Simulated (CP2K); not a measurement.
Si in CP2K: the effect of dispersion

Crystal: Si.

```
Si
1.0
     3.84928    0.00000    0.00000
     1.92464    3.33357    0.00000
     1.92464    1.11119    3.14292
Si
2
Direct
  0.50000 0.50000 0.50000
  0.75000 0.75000 0.75000
```

Alike in all runs:

| Property | Result |
| --- | --- |
| Program | CP2K 2026.2 |
| Task | single point |
| Functional | revPBE |
| Potentials or basis | POTENTIAL_UZH Si GTH-PBE-q4; TZVP-MOLOPT-PBE-GTH basis |
| Density cutoff | 6123 eV |
| k mesh | 8 × 8 × 8 |
| Occupations | fermi-dirac, width 0.05 eV |
| Spin | no spin polarisation |

```csv
dispersion,pressure (GPa)
none,1.5
D3,?
D3(BJ),-3.4
D4,-3.5
D3(BJ)+ATM,-3.3
```

Problem. What does the run with dispersion D3 give?

Solution. Pressure 0.1 GPa.

Caveats: the potentials were made for another functional, which shifts forces and pressure; the basis of atomic orbitals isn't converged, which shifts pressures, moduli and gaps.

Run times: 5 timed runs behind this (inputs of 2 atoms) took 25 to 40 s of wall time each (median 26 s), on one thread of Arm Neoverse V1. Among them: revPBE single point, 25 s; revPBE+D4 single point, 26 s. Each time covers all that its run computed. The hosts were shared with other jobs.
